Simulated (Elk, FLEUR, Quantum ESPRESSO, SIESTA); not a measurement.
# Fitting the LDA energy curve of CdTe

The structure is cubic, space group F-43m (No. 216). Conventional cell: a = 6.410 Å, b = 6.410 Å, c = 6.410 Å, α = 90.00°, β = 90.00°, γ = 90.00°. Te (site symmetry -43m) has 4 Cd at 2.78 Å as nearest neighbours. Around Cd (site symmetry -43m) lie 4 Te at 2.78 Å.

The cell was scaled at fixed shape and fractions and run with SIESTA, files PseudoDojo sr-lda-0.4.1-standard, DZP (energy shift 0.003 Ry; two zetas on semicore shells); LDA, k mesh 7 × 7 × 7 on the cell of 2 atoms, fermi-dirac occupations of 0.05 eV, no spin polarisation, no spin-orbit coupling. Energies are those that the program minimises, any entropy of the smearing included.

```csv
V (Å³/atom),energy over the lowest row (meV/atom)
30.9465,17.665
31.6050,?
32.2634,1.092
32.9218,0.000
33.5803,2.886
34.2387,9.329
34.8972,18.967
```

Problem. Fit the third-order Birch-Murnaghan form, give V0, B0 and B′, and predict the energy left open.

Solution. With y = (V0/V)^(2/3), E = E0 + (9 V0 B0/16) [(y - 1)³ B′ + (y - 1)² (6 - 4y)]. Least squares through the rows shown give V0 = 32.7656 Å³/atom, E0 = -0.137 meV, B0 = 50.22 GPa (1 eV/Å³ = 160.218 GPa) and B′ = 5.16, with a largest miss of 0.021 meV. At V = 31.6050 the form with these constants gives 6.801 meV; the run gave 6.796 meV an atom. Other set-ups at this level, from all their volumes (Å³/atom, GPa): Elk, all-electron APW+lo, large basis: V0 32.922, B0 46.19; FLEUR, all-electron, FLAPW: V0 32.891, B0 46.52; Quantum ESPRESSO, GBRV 1.5 LDA: V0 33.158, B0 46.54. Measured volume: 34.02 Å³/atom at 300 K (a printed reference work), so the fit lies -3.7 % from it. The runs are for a static lattice.

Wall time of the runs with 2 atoms in the input, where recorded: LDA equation of state in Quantum ESPRESSO, 72 s on 2 MPI ranks of Arm Neoverse V2. The hosts were shared with other jobs, which can slow a run. Quantum ESPRESSO was version 7.5.
